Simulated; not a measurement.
The cell comes from COD entry 1537856, which wasn't checked; take it as a given geometry.

An input for HfRh$_{3}$ and the output that it gave: DFT, PBEsol, all-electron LAPW, scalar-relativistic.

Command: `dft run input.yaml --threads 1 --pin off --max-ram 4096MiB --backend cpu --events-out ev --progress --plain --runs-dir out` The run took 3.6 min on 1 thread of Arm Neoverse V1, on a shared host, peak memory 0.67 GiB.

```yaml
crystal:
  lattice:
    - [3.911, 0.0, 0.0]
    - [0.0, 3.911, 0.0]
    - [0.0, 0.0, 3.911]
  atoms:
    - { symbol: Hf, position: [0.0, 0.0, 0.0] }
    - { symbol: Rh, position: [0.0, 0.5, 0.5] }
    - { symbol: Rh, position: [0.5, 0.0, 0.5] }
    - { symbol: Rh, position: [0.5, 0.5, 0.0] }
kpoints:
  mp_grid: { grid: [9, 9, 9] }
  band_path:
    path:
      - [0.0, 0.0, 0.0]
      - [0.0, 0.5, 0.0]
      - [0.5, 0.5, 0.0]
      - [0.0, 0.0, 0.0]
      - [0.5, 0.5, 0.5]
      - [0.0, 0.5, 0.0]
      - [0.5, 0.5, 0.5]
      - [0.5, 0.5, 0.0]
    npoints: 14
scf:
  occupations: { method: fermi_dirac, width: 0.05 }
hamiltonian:
  xc: pbesol
  pseudopotentials: { kind: all_electron, lapw: { basis_error: 0.0005 } }
output:
  forces: true
  stress: true
  eigenvalues: true
  fatbands: true
  populations: true
  dos: { projected: true, de: 0.2, e_range: [-14, 8] }
```

Output:

```
Hf: projections on atomic orbitals take those of the free atom 1s2 2s2 2p6 3s2 3p6 3d10 4s2 4p6 4d10 4f14 5s2 5p6 5d2 6s2, of charge +0.00 (hamiltonian.pseudopotentials.projection_atoms)
Rh: projections on atomic orbitals take those of the free atom 1s2 2s2 2p6 3s2 3p6 3d10 4s2 4p6 4d8 5s1, of charge +0.00 (hamiltonian.pseudopotentials.projection_atoms)
LAPW: plane waves up to 8.821 Å⁻¹, error target 5.0e-4 eV per atom; small_component_spin mean_spin; Rh in spheres of 1.345 Å, 27 of its electrons in bands, Dirac shells []; Hf in spheres of 1.420 Å, 42 of its electrons in bands, Dirac shells []
Engine: dft
Pseudopotentials: kind: all_electron
Pseudopotential: Hf, LAPW, valence charge 42, Koelling and Harmon's equation, gaussian nucleus
Pseudopotential: Rh, LAPW, valence charge 27, Koelling and Harmon's equation, gaussian nucleus
Functional definition: PBEsol
  exchange = pbesol_x
  correlation = pbesol_c
Crystal: 4 atoms, lattice volume = 59.822 Å³
Basis set: ecut = 296.47509742989683 eV, 739 PW (Γ), exchange–correlation at level 2
Bands: 74, of which v1, the nominal top of the filled ones, is band 62 counted from 1 (61 counted from 0)
Symmetry: 48 space group operations
Space group: Pm-3m (ITA 221), of the structure as read, at distance tolerance 3.9e-5 Å
k-points: 35 of 729
Non-local potential: Hf, projectors of the file, none
Non-local potential: Rh, projectors of the file, none
Initial density: superposition of atomic densities (chi_scale 0.1, normalization cell, long waves kept (reshape's long-wave potential 0.00 eV rms))
Initial wavefunctions: plane waves of lowest kinetic energy (no species holds an atomic orbital)
Functional: x = pbesol(κ = 0.804, μ = 0.12345679012345678), c = pbesol(β = 0.046)
iter 1 solved again at ethr=1.32e-3 eV; its pass at ethr=1.00e-1 eV (dr2=1.62e0 eV) is discarded
SCF iter   1: F=—  HF=-800501.487707 eV  |F-HF|=—  |Δ(HF+E_count)|=         —  Δρ=4.87e-2  dr2=1.62e0  ethr=1.32e-3  ⟨swp⟩=2.0  Hψ=16021  notcnv=0
preconditioner: auto → Kerker (q_TF=auto, 3.077 Å⁻¹)  [metal: Δε(μ)=0.035 eV  Ē_g=14.475 eV  σ=0.050 eV  W_gap=0.17  n_scr=26 (ndim 8)  ℏωp=34.3 eV  f_vac=0.000  D(μ)=3.40/eV (n_scr^D=26)]
SCF iter   2: F=—  HF=-800500.937621 eV  |F-HF|=—  |Δ(HF+E_count)|=   5.50e-1  Δρ=4.33e-2  dr2=2.43e0  ethr=1.32e-3  ⟨swp⟩=3.0  Hψ=7831  notcnv=0
iter 3 solved again at ethr=8.06e-5 eV; its pass at ethr=1.32e-3 eV (dr2=9.92e-2 eV) is discarded
SCF iter   3: F=—  HF=-800499.438268 eV  |F-HF|=—  |Δ(HF+E_count)|=    1.50e0  Δρ=1.30e-2  dr2=9.92e-2  ethr=8.06e-5  ⟨swp⟩=2.0  Hψ=12514  notcnv=0
SCF iter   4: F=—  HF=-800499.396942 eV  |F-HF|=—  |Δ(HF+E_count)|=         —  Δρ=5.61e-3  dr2=3.43e-2  ethr=8.06e-5  ⟨swp⟩=2.0  Hψ=7232  notcnv=0
the basis was enlarged: its passes take 1.5 MiB over the memory plan, 1 of 1 planned eigensolver slots
SCF iter   5: F=—  HF=-800499.377392 eV  |F-HF|=—  |Δ(HF+E_count)|=   1.96e-2  Δρ=3.48e-3  dr2=9.31e-3  ethr=2.79e-5  ⟨swp⟩=2.0  Hψ=7574  notcnv=0
SCF iter   6: F=—  HF=-800499.379644 eV  |F-HF|=—  |Δ(HF+E_count)|=   2.25e-3  Δρ=2.16e-3  dr2=3.74e-3  ethr=7.57e-6  ⟨swp⟩=2.0  Hψ=7587  notcnv=0
SCF iter   7: F=—  HF=-800499.378150 eV  |F-HF|=—  |Δ(HF+E_count)|=   1.49e-3  Δρ=9.53e-4  dr2=1.27e-3  ethr=3.04e-6  ⟨swp⟩=2.0  Hψ=7573  notcnv=0
SCF iter   8: F=—  HF=-800499.377780 eV  |F-HF|=—  |Δ(HF+E_count)|=   3.70e-4  Δρ=2.74e-4  dr2=4.14e-5  ethr=1.04e-6  ⟨swp⟩=2.0  Hψ=7577  notcnv=0
SCF iter   9: F=—  HF=-800499.377778 eV  |F-HF|=—  |Δ(HF+E_count)|=   2.11e-6  Δρ=1.02e-4  dr2=1.25e-5  ethr=3.37e-8  ⟨swp⟩=2.0  Hψ=7589  notcnv=0
SCF iter  10: F=—  HF=-800499.377777 eV  |F-HF|=—  |Δ(HF+E_count)|=   1.25e-6  Δρ=5.63e-5  dr2=4.99e-6  ethr=1.02e-8  ⟨swp⟩=2.0  Hψ=7589  notcnv=0
SCF iter  11: F=—  HF=-800499.377775 eV  |F-HF|=—  |Δ(HF+E_count)|=   1.46e-6  Δρ=1.82e-5  dr2=2.54e-7  ethr=4.06e-9  ⟨swp⟩=2.0  Hψ=7589  notcnv=0
SCF iter  12: F=-800499.377775 eV  HF=-800499.377775 eV  |F-HF|=9.90e-9  |Δ(HF+E_count)|=   3.39e-8  Δρ=4.91e-6  dr2=1.38e-8  ethr=2.06e-10  ⟨swp⟩=2.0  Hψ=7589  notcnv=0
SCF 1 converged in 12 iterations: F = -800499.377775 eV  dr2 = 1.38e-8
NSCF: frozen V_eff on 99 k-points
SCF converged after 12 iterations
Free energy (F): -800499.377775 eV
Harris-Foulkes:  -800499.377775 eV  (|F-HF|=9.90e-9)
Internal energy: -800499.348208 eV  (E = F + TS)
E sigma→0 (E₀):  -800499.362992 eV
Entropy (-TS):   -0.029567 eV (-7.392 meV/atom)
Fermi energy:    24.023116 eV
--- Per-component energies (eV) ---
  E_band       = -12018.680583
  E_kinetic    = 862928.691341
  E_xc         = -19439.816937
  E_electrostatic = -1643988.222613  (all electrons and nuclei)
  E_smearing   = -0.029567  (= −TS)
  E_closure    = 0.000000  (closes the sum)
  E_atoms      = -800464.122075  (free atoms, spherical and without spin; not in F)
  Σ components = -800499.377775   (vs F -800499.377775, Δ=0.00e0)
  Basis errors (estimates in eV, not in F): energy 1.1e-4 per atom: plane waves 9.4e-5 (4.9e-5 summed), levels above the bands 1.7e-110, relativity 2.3e-8, radial functions 1.9e-5, core shells 3.1e-7; eigenvalues (radial functions only) 7.1e-7; not estimated: angular momenta, meshes, grids; target (lapw.basis_error) 5.0e-4; muffin-tin radii Rh 1.345 Å, Hf 1.420 Å
--- Forces (eV/Å), atoms counted from 1 ---
  atom   1  Hf    -0.00000000    -0.00000000    -0.00000000
  atom   2  Rh     0.00000000    -0.00000000    -0.00000000
  atom   3  Rh    -0.00000000    -0.00000000     0.00000000
  atom   4  Rh    -0.00000000    -0.00000000     0.00000000
  max |Σ_I F_I| component: 1.08e-29 eV/Å
--- Stress (GPa, compression-positive) ---
       -2.986528       0.000000      -0.000000
        0.000000      -2.986528       0.000000
       -0.000000       0.000000      -2.986528
  P = ⅓ Tr σ = -2.9865 GPa (-29.865 kbar)
--- Band table (eV; the first three rows and the last of 35) ---
  k-point 0: bands = ["-348.4866", "-348.4866", "-348.4866", "-272.3395", "-272.3395", "-272.3395", "-272.3281", "-272.3281", "-272.3281", "-272.3281", "-272.3281", "-272.3281", "-272.3126", "-272.3126", "-272.3126", "-272.2662", "-272.2662", "-272.2662", "-176.5762", "-176.5762", "-176.5694", "-176.5694", "-176.5694", "-54.1363", "-54.0562", "-54.0562", "-37.3221", "-22.2083", "-22.2083", "-22.2083", "-21.9905", "-21.9905", "-21.9905", "-21.8208", "-21.8208", "-21.8208", "-6.0181", "-6.0181", "-6.0181", "12.7239", "12.7239", "12.7239", "12.7286", "12.7286", "12.7286", "12.7337", "16.4403", "18.5389", "18.5389", "18.6851", "19.0796", "19.0796", "19.0796", "21.9591", "21.9591", "21.9591", "23.7980", "23.7980", "24.6866", "25.1624", "25.1624", "25.1624", "27.7054", "27.7054", "27.7054", "28.2742", "28.2742", "30.1040", "30.1040", "30.1040", "36.0414", "36.0414", "36.0414", "36.4940"]
  k-point 1: bands = ["-348.4866", "-348.4866", "-348.4866", "-272.3395", "-272.3395", "-272.3395", "-272.3281", "-272.3281", "-272.3281", "-272.3281", "-272.3281", "-272.3281", "-272.3126", "-272.3126", "-272.3126", "-272.2662", "-272.2662", "-272.2662", "-176.5762", "-176.5762", "-176.5694", "-176.5694", "-176.5694", "-54.1342", "-54.0584", "-54.0562", "-37.3221", "-22.2016", "-22.2016", "-22.1973", "-21.9924", "-21.9924", "-21.9911", "-21.8324", "-21.8256", "-21.8256", "-6.0282", "-6.0200", "-6.0200", "12.7226", "12.7235", "12.7235", "12.7266", "12.7285", "12.7285", "12.7329", "16.6130", "18.6420", "18.6640", "18.7844", "19.1468", "19.1880", "19.1880", "21.8579", "22.0271", "22.0271", "23.6815", "23.8158", "24.5653", "24.7071", "24.7071", "25.1628", "26.8064", "27.6596", "27.6596", "28.1374", "28.5146", "30.0691", "30.3790", "30.3790", "35.5431", "36.3320", "36.3320", "36.6263"]
  k-point 2: bands = ["-348.4866", "-348.4866", "-348.4866", "-272.3395", "-272.3395", "-272.3395", "-272.3281", "-272.3281", "-272.3281", "-272.3281", "-272.3281", "-272.3281", "-272.3126", "-272.3126", "-272.3126", "-272.2662", "-272.2662", "-272.2662", "-176.5762", "-176.5762", "-176.5694", "-176.5694", "-176.5694", "-54.1281", "-54.0644", "-54.0562", "-37.3223", "-22.1830", "-22.1830", "-22.1659", "-21.9988", "-21.9988", "-21.9928", "-21.8654", "-21.8377", "-21.8377", "-6.0536", "-6.0248", "-6.0248", "12.7194", "12.7216", "12.7223", "12.7223", "12.7284", "12.7284", "12.7309", "17.1086", "18.8945", "19.0170", "19.0780", "19.3417", "19.5084", "19.5084", "21.5779", "22.2045", "22.2045", "23.3609", "23.7804", "23.7804", "23.8420", "24.2277", "25.1638", "25.3467", "27.2129", "27.2129", "27.8006", "28.3266", "29.9875", "31.2836", "31.2836", "34.8219", "36.6184", "36.6184", "36.6571"]
  k-point 34: bands = ["-348.4866", "-348.4866", "-348.4866", "-272.3395", "-272.3395", "-272.3395", "-272.3281", "-272.3281", "-272.3281", "-272.3281", "-272.3281", "-272.3281", "-272.3126", "-272.3126", "-272.3126", "-272.2662", "-272.2662", "-272.2662", "-176.5762", "-176.5762", "-176.5694", "-176.5694", "-176.5694", "-54.0841", "-54.0817", "-54.0817", "-37.3202", "-22.2886", "-22.1914", "-22.1911", "-22.1911", "-21.8656", "-21.8656", "-21.8636", "-21.8210", "-21.8210", "-6.0558", "-6.0524", "-6.0524", "12.7228", "12.7228", "12.7229", "12.7271", "12.7271", "12.7280", "12.7293", "18.6958", "18.8309", "18.8773", "18.8773", "21.2970", "21.2970", "21.4084", "21.8996", "22.0510", "22.0510", "22.4038", "22.4038", "24.2003", "24.2003", "24.4171", "24.7652", "25.1662", "25.8307", "25.8307", "27.5733", "27.5733", "28.0754", "29.4369", "29.4369", "33.5424", "35.1815", "35.1815", "35.4179"]
--- Löwdin populations: 4 sites ---
  site symbol       q [e]
     0     Hf     71.8433
     1     Rh     44.9461
     2     Rh     44.9461
     3     Rh     44.9461
  spilling = 0.001538 (of n_electrons = 207.000000)
```

Spin polarisation is left out, and whether a magnetic state lies lower isn't shown here.
